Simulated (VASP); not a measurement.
Runs of VASP 6.6.1 on TePtSe. Symmetry: P3m1, No. 156, trigonal system. The conventional cell has a = 3.908 Å, b = 3.908 Å, c = 5.342 Å, α = 90.00°, β = 90.00°, γ = 120.00°. Pt (site symmetry 3m) has 3 Se at 2.59 Å and 3 Te at 2.65 Å as nearest neighbours. Around Te (site symmetry 3m) lie 3 Pt at 2.65 Å. Se (site symmetry 3m) is surrounded by 3 Pt at 2.59 Å. The cell comes from a database or a generator and needn't be the stable form of this composition.

```tsv
level	U	gap on the mesh (eV)	pressure (GPa)	relaxed volume (Å³/atom)	largest force (eV/Å)
PBE	-	none	0.0	23.52	0.01
PBE+U	Pt d U = 2 eV	none	0.0	23.32	0.01
PBE+U	Pt d U = 6 eV	none	0.0	(a)	0.01
PBE+U	Pt d U = 8 eV	none	0.0	(b)	-
PBE+U	Pt d U = 4 eV	none	0.0	23.07	-
PBE+U	Pt d U = 5 eV	none	0.0	22.86	0.01
PBE+U	Pt d U = 3 eV	none	0.0	23.18	0.01
```

Alike in all rows: task relaxation of cell and atoms; potentials or basis VASP PAW PBE potentials, release 64 (Pt, Te, Se); no spin polarisation; cell relaxed; k mesh 8 × 8 × 5; cutoff (eV) 600; smearing fermi-dirac 0.05 eV.

**Question.** Fill in the values left out.

**Answer.** (a) 22.66; (b) 22.11.

Caveats: U without spin polarisation on a metal has little footing (some runs).

A k mesh can miss the band edges, and the runs leave out spin-orbit coupling on Pt, Se, Te.

A gap of «none» marks a metal or a gap under the smearing width.

Wall times with 3 atoms in the input: PBE+U cell relaxation (6 runs), 2.2 to 3.1 min each; PBE cell relaxation, 2.6 min. They ran on one MPI rank of Intel Xeon Platinum 8559C (Emerald Rapids). Launch command: `mpirun -np 1 vasp_std > vasp.out`. The times give a sense of scale, and aren't a controlled comparison. The hosts were shared, so the times are rough.
